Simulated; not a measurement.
Runs of the program on LaSe. It takes space group Fm-3m (No. 225, cubic). The conventional cell has a = 6.060 Å, b = 6.060 Å, c = 6.060 Å, α = 90.00°, β = 90.00°, γ = 90.00°. La (site symmetry m-3m) has 6 Se at 3.03 Å as nearest neighbours. Around Se (site symmetry m-3m) lie 6 La at 3.03 Å.

| task | level | spin | cell | k mesh | smearing | points for each segment of the path | gap on the mesh (eV) | pressure (GPa) | relaxed volume (Å³/atom) |
| --- | --- | --- | --- | --- | --- | --- | --- | --- | --- |
| band structure | PBEsol | SOC, no magnetisation | as given | 6 × 6 × 6 | fermi-dirac 0.05 eV | 14 | none | -1.6 | - |
| relaxation of cell and atoms | PBEsol | off | relaxed | 8 × 8 × 8 | fermi-dirac 0.05 eV | - | - | 0.0 | 27.28 |
| band structure | RPBE | off | as given | 8 × 8 × 8 | fermi-dirac 0.05 eV | 14 | none | 3.5 | - |
| band structure | PBE | off | as given | 8 × 8 × 8 | fermi-dirac 0.05 eV | 14 | none | 1.7 | - |
| single point | PBE | off | as given | 8 × 8 × 8 | gaussian 0.011 eV | - | none | 1.7 | - |
| relaxation of cell and atoms | PBE | off | relaxed | 8 × 8 × 8 | fermi-dirac 0.05 eV | - | - | 0.0 | (a) |
| band structure | revPBE | off | as given | 8 × 8 × 8 | fermi-dirac 0.05 eV | 14 | none | 3.0 | - |
| band structure | PBEsol | off | as given | 8 × 8 × 8 | fermi-dirac 0.05 eV | 14 | none | (b) | - |

Alike in all rows: potentials or basis built-in PAW; cutoff (eV) 420.

Task: Fill in the values left out.

Result: (a) 28.48; (b) -1.4.

Caveats: the PAW data sets come from PBE, with cores solved anew for the run's functional, which leaves a small shift of forces and pressure (some runs); spin-orbit coupling is left out, which moves the levels of the heavy elements (some runs); the plane-wave basis is chosen anew once the cell has moved, so the energies of steps on either side of that aren't comparable (some runs).

A k mesh can miss the band edges, and rows without SOC leave out spin-orbit coupling on La, Se.

A gap of «none» marks a metal or a gap under the smearing width.

Time and hardware: 8 timed runs behind this (inputs of 2 atoms) took 0.57 to 14 s of wall time each (median 1.3 s), on 2 threads of Intel Xeon 6975P-C (Granite Rapids). Among them: PBE single point, 0.57 s; PBE band structure, 1.2 s; RPBE band structure, 1.3 s; PBEsol band structure, 1.3 s; PBEsol cell relaxation, 2.4 s; PBEsol band structure with spin-orbit coupling, 14 s. Launch command: `dft run input.yaml --threads 2 --pin off --max-ram 5632MiB --backend cpu --events-out ev --progress --plain --runs-dir out`. The times give a sense of scale, and aren't a controlled comparison. The hosts were shared with other jobs. The program was a development build.
